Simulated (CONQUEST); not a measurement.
**HfTe2 under changes of volume**

One of the cells (32.358 Å³/atom); the others are scaled copies at fixed shape and fractional positions:

```
CELL_PARAMETERS angstrom
3.99240 0.00000 0.00000
0.00000 6.91504 0.00000
0.00000 0.00000 7.03236
ATOMIC_POSITIONS crystal
Hf 0.00000 0.00000 0.00000
Hf 0.50000 0.50000 0.00000
Te 0.00000 0.33333 0.24730
Te 0.50000 0.83333 0.24730
Te 0.00000 0.66667 0.75270
Te 0.50000 0.16667 0.75270
```

The cell is a database's computed one.

* Program: CONQUEST 1.3
* Functional: PBEsol
* Potentials or basis: PseudoDojo NC PBEsol, DZP, grid of 40 × 72 × 72 points
* k mesh: 7 × 4 × 4
* Occupations: fermi-dirac, width 0.05 eV
* Spin: no spin polarisation

```tsv
volume (Å³/atom)	energy over the lowest point (meV/atom)	pressure (GPa)	largest force (eV/Å)
30.416	5.62	2.2	0.802
31.063	0.00	0.6	0.550
31.711	0.16	-0.7	0.319
32.358	5.42	-1.9	0.097
33.005	15.33	-3.0	0.105
33.652	?	?	?
34.299	47.77	-4.8	0.471
```

**Question.** What does the run at 33.652 Å³/atom give?

**Answer.** Energy over the lowest point 29.71 meV/atom; pressure -4.1 GPa; largest force 0.298 eV/Å.

Worked out: A Birch-Murnaghan fit of order 3 (a polynomial in V^(-2/3)) to the other rows has its minimum at 31.37 Å³/atom with B0 = V·E''(V) = 65 GPa and B' = 3.5 at fixed shape and positions, which overstates the stiffness. It gives 29.61 meV/atom at 33.652 Å³/atom, against the run's 29.71, and -dE/dV = -4.0 GPa, against -4.1.

Energies are extrapolated to zero smearing.

Caveats: this functional lacks dispersion, which binds the layers, so the pressure and a relaxed spacing across them are unreliable; the basis of atomic orbitals isn't converged, which shifts pressures, moduli and gaps.

Run times: 7 timed runs behind this (PBEsol equation of state) needed 78 to 92 s of wall time each (median 86 s), on one thread of Intel Xeon Platinum 8488C (Sapphire Rapids). Launch command: `OMP_NUM_THREADS=1 Conquest`. The hosts were shared with other jobs.
